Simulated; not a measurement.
# NiS under changes of volume

One of the cells (13.562 Å³/atom); the others are scaled copies at fixed shape and fractional positions:

```
CELL_PARAMETERS angstrom
3.42500 0.00000 0.00000
-1.71250 2.96614 0.00000
0.00000 0.00000 5.34000
ATOMIC_POSITIONS crystal
Ni 0.00000 0.00000 0.50000
Ni 0.00000 0.00000 0.00000
S 0.66667 0.33333 0.75000
S 0.33333 0.66667 0.25000
```

* Program: an electronic-structure code
* Functional: LDA
* Potentials or basis: all-electron LAPW, scalar-relativistic
* Cutoff: 245 eV (chosen from the basis error)
* Basis error allowed: 0.002 eV/atom
* k mesh: 9 × 9 × 5
* Occupations: fermi-dirac, width 0.05 eV
* Spin: collinear spin, ferromagnetic start
* Starting moments: [1.0, 1.0, 0.0, 0.0] μB

```csv
volume (Å³/atom),energy over the lowest point (meV/atom),pressure (GPa)
12.749,0.00,-4.4
13.020,10.13,-7.5
13.291,?,?
13.562,44.33,-12.5
13.834,67.35,-14.6
14.105,93.68,-16.4
14.376,122.95,-18.1
```

What does the run at 13.291 Å³/atom give?

Energy over the lowest point 25.10 meV/atom; pressure -10.1 GPa.

Worked out: A Birch-Murnaghan fit of order 3 (a polynomial in V^(-2/3)) to the other rows has its minimum at 12.40 Å³/atom, just outside them, with B0 = V·E''(V) = 171 GPa and B' = 4.6 at fixed shape and positions, which overstates the stiffness. It gives 25.10 meV/atom at 13.291 Å³/atom, against the run's 25.10, and -dE/dV = -10.1 GPa, against -10.1.

Energies are extrapolated to zero smearing.

Caveats: the starting moments weren't kept.

Time and hardware: 7 timed runs behind this (LDA single point; inputs of 4 atoms) needed 10 to 12 s of wall time each (median 11 s), on 4 threads of Intel Xeon at 2.6 GHz (Ice Lake). Launch command: `dft run input.yaml --threads 4 --pin off --max-ram 12288MiB --backend cpu --events-out ev --progress --plain --runs-dir out`. The hosts were shared, so the times are rough. The program was a development build.
